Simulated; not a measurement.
## Point defect: Re on a W site in WS₂

Computed with DFT PBE+D3(BJ), scalar-relativistic, plane waves, PAW. Settings: 420 eV cutoff, 1×1×1 k-mesh, Gaussian smearing of 0.01 eV, collinear spin.

Host crystal, relaxed:

```cif
data_structure
_symmetry_space_group_name_H-M 'P 1'
_symmetry_Int_Tables_number 1
_cell_length_a 3.1597
_cell_length_b 3.1597
_cell_length_c 16.9395
_cell_angle_alpha 90.000
_cell_angle_beta 90.000
_cell_angle_gamma 120.000
_cell_volume 146.46
loop_
_atom_site_label
_atom_site_type_symbol
_atom_site_fract_x
_atom_site_fract_y
_atom_site_fract_z
_atom_site_occupancy
W1 W 0.33333 0.66667 0.00000 1
S1 S 0.66667 0.33333 0.90696 1
S2 S 0.66667 0.33333 0.09304 1
```

Supercell of 48 atoms, rows in host cell vectors: 4 0 0; -4 -4 0; 0 0 -1. Atoms relax at the host's cell, keeping the symmetry that the supercell leaves at the site. The cell is small, so energies carry finite-size errors of tenths of an eV. The zone centre alone is far too coarse a mesh for this cell, so the numbers show that error and aren't the defect's converged properties. The host's Kohn–Sham gap is 1.92 eV.

Spin-orbit coupling is left out, which matters for the bands and energies of heavy elements. Starting moments were lost in some runs.

Defect: Re on a W site, charge 0.

Command:

```bash
dft run input.yaml --threads 4 --pin off --max-ram 10240MiB --backend cpu --events-out ev --progress --plain --runs-dir out
```

The input:

```yaml
crystal:
  lattice:
    - [12.6388667674, 0.0, 0.0]
    - [-6.3194333837, -10.9455796956, 0.0]
    - [0.0, 0.0, -16.9394672175]
  atoms:
    - { symbol: Re, position: [0.9166666667, 0.5833333333, 0.0], spin: 2.0 }
    - { symbol: W, position: [0.1666666667, 0.5833333333, 0.0] }
    - { symbol: W, position: [0.9166666667, 0.3333333333, 0.0] }
    - { symbol: W, position: [0.4166666667, 0.5833333333, 0.0] }
    - { symbol: W, position: [0.1666666667, 0.3333333333, 0.0] }
    - { symbol: W, position: [0.9166666667, 0.0833333333, 0.0] }
    - { symbol: W, position: [0.6666666667, 0.5833333333, 0.0] }
    - { symbol: W, position: [0.4166666667, 0.3333333333, 0.0] }
    - { symbol: W, position: [0.1666666667, 0.0833333333, 0.0] }
    - { symbol: W, position: [0.9166666667, 0.8333333333, 0.0] }
    - { symbol: W, position: [0.6666666667, 0.3333333333, 0.0] }
    - { symbol: W, position: [0.4166666667, 0.0833333333, 0.0] }
    - { symbol: W, position: [0.1666666667, 0.8333333333, 0.0] }
    - { symbol: W, position: [0.6666666667, 0.0833333333, 0.0] }
    - { symbol: W, position: [0.4166666667, 0.8333333333, 0.0] }
    - { symbol: W, position: [0.6666666667, 0.8333333333, 0.0] }
    - { symbol: S, position: [0.0833333333, 0.6666666667, 0.0930373794] }
    - { symbol: S, position: [0.3333333333, 0.6666666667, 0.0930373794] }
    - { symbol: S, position: [0.0833333333, 0.4166666667, 0.0930373794] }
    - { symbol: S, position: [0.5833333333, 0.6666666667, 0.0930373794] }
    - { symbol: S, position: [0.3333333333, 0.4166666667, 0.0930373794] }
    - { symbol: S, position: [0.0833333333, 0.1666666667, 0.0930373794] }
    - { symbol: S, position: [0.8333333333, 0.6666666667, 0.0930373794] }
    - { symbol: S, position: [0.5833333333, 0.4166666667, 0.0930373794] }
    - { symbol: S, position: [0.3333333333, 0.1666666667, 0.0930373794] }
    - { symbol: S, position: [0.0833333333, 0.9166666667, 0.0930373794] }
    - { symbol: S, position: [0.8333333333, 0.4166666667, 0.0930373794] }
    - { symbol: S, position: [0.5833333333, 0.1666666667, 0.0930373794] }
    - { symbol: S, position: [0.3333333333, 0.9166666667, 0.0930373794] }
    - { symbol: S, position: [0.8333333333, 0.1666666667, 0.0930373794] }
    - { symbol: S, position: [0.5833333333, 0.9166666667, 0.0930373794] }
    - { symbol: S, position: [0.8333333333, 0.9166666667, 0.0930373794] }
    - { symbol: S, position: [0.0833333333, 0.6666666667, 0.9069626206] }
    - { symbol: S, position: [0.3333333333, 0.6666666667, 0.9069626206] }
    - { symbol: S, position: [0.0833333333, 0.4166666667, 0.9069626206] }
    - { symbol: S, position: [0.5833333333, 0.6666666667, 0.9069626206] }
    - { symbol: S, position: [0.3333333333, 0.4166666667, 0.9069626206] }
    - { symbol: S, position: [0.0833333333, 0.1666666667, 0.9069626206] }
    - { symbol: S, position: [0.8333333333, 0.6666666667, 0.9069626206] }
    - { symbol: S, position: [0.5833333333, 0.4166666667, 0.9069626206] }
    - { symbol: S, position: [0.3333333333, 0.1666666667, 0.9069626206] }
    - { symbol: S, position: [0.0833333333, 0.9166666667, 0.9069626206] }
    - { symbol: S, position: [0.8333333333, 0.4166666667, 0.9069626206] }
    - { symbol: S, position: [0.5833333333, 0.1666666667, 0.9069626206] }
    - { symbol: S, position: [0.3333333333, 0.9166666667, 0.9069626206] }
    - { symbol: S, position: [0.8333333333, 0.1666666667, 0.9069626206] }
    - { symbol: S, position: [0.5833333333, 0.9166666667, 0.9069626206] }
    - { symbol: S, position: [0.8333333333, 0.9166666667, 0.9069626206] }
  host:
    lattice:
      - [3.1597166919, 0.0, 0.0]
      - [-1.5798583459, 2.7363949239, 0.0]
      - [0.0, 0.0, 16.9394672175]
    atoms:
      - { symbol: W, position: [0.3333333333, 0.6666666667, 0.0] }
      - { symbol: S, position: [0.6666666667, 0.3333333333, 0.9069626206] }
      - { symbol: S, position: [0.6666666667, 0.3333333333, 0.0930373794] }
basis:
  ecutwfc: 420
  xc_grid: 2
kpoints:
  mp_grid: { grid: [1, 1, 1], shift: [0.0, 0.0, 0.0] }
hamiltonian:
  xc: pbe
  dispersion: d3bj
scf:
  occupations: { method: gaussian, width: 0.01 }
output:
  forces: true
  stress: false
  eigenvalues: true
  populations: true
  charged_corrections:
    defect_position: [0.91666667, 0.58333333, 0.0]
    epsilon: [[5.6102, 0.0, 0.0], [0.0, 5.6102, 0.0], [0.0, 0.0, 1.4325]]
magnetization:
  spin_polarized: true
relax:
  adjacent_minimum: "off"
  f_tol: 0.025
  max_steps: 45
```

From the output:

```
Warning: RAYON_NUM_THREADS=4 ignored (pool sized by the plan → 4); use --threads N
Crystal: 48 atoms, lattice volume = 2343.401 Å³
Basis set: ecut = 420 eV, 45813 PW (Γ), exchange–correlation on 180×180×240 points (8 copies of the dense FFT grid, shifted against one another)
Bands: 258, of which v1, the nominal top of the filled ones, is band 209 counted from 1 (208 counted from 0)
Symmetry: 12 space group operations
Space group: P-6m2 (ITA 187), of the structure as read, at distance tolerance 1.3e-4 Å
k-points: 1
relax step   1: F+E_penalty+E_count = -195559.78404655 eV  Δ(F+E_penalty+E_count) = +0.000e0 eV  max|allowed force component| = 3.529e-1 eV/Å  Δτ_max = 0.0000 Å
relax step   2: F+E_penalty+E_count = -195559.80464517 eV  Δ(F+E_penalty+E_count) = -2.060e-2 eV  max|allowed force component| = 1.525e-1 eV/Å  Δτ_max = 0.0368 Å
relax step   3: F+E_penalty+E_count = -195559.81484611 eV  Δ(F+E_penalty+E_count) = -1.020e-2 eV  max|allowed force component| = 1.549e-2 eV/Å  Δτ_max = 0.0117 Å
relax step   4: F+E_penalty+E_count = -195559.81484637 eV  Δ(F+E_penalty+E_count) = -2.531e-7 eV  max|allowed force component| = 1.550e-2 eV/Å  Δτ_max = 0.0000 Å
SCF converged after 4 iterations
Free energy (F): -195559.814846 eV
E sigma→0 (E₀):  -195559.814846 eV
Fermi energy:    2.389937 eV
```

The relaxation gained 0.03 eV in 4 steps. The run took 120 s on 4 threads of Arm Neoverse V2, with other jobs on the host, peak memory 3.8 GiB.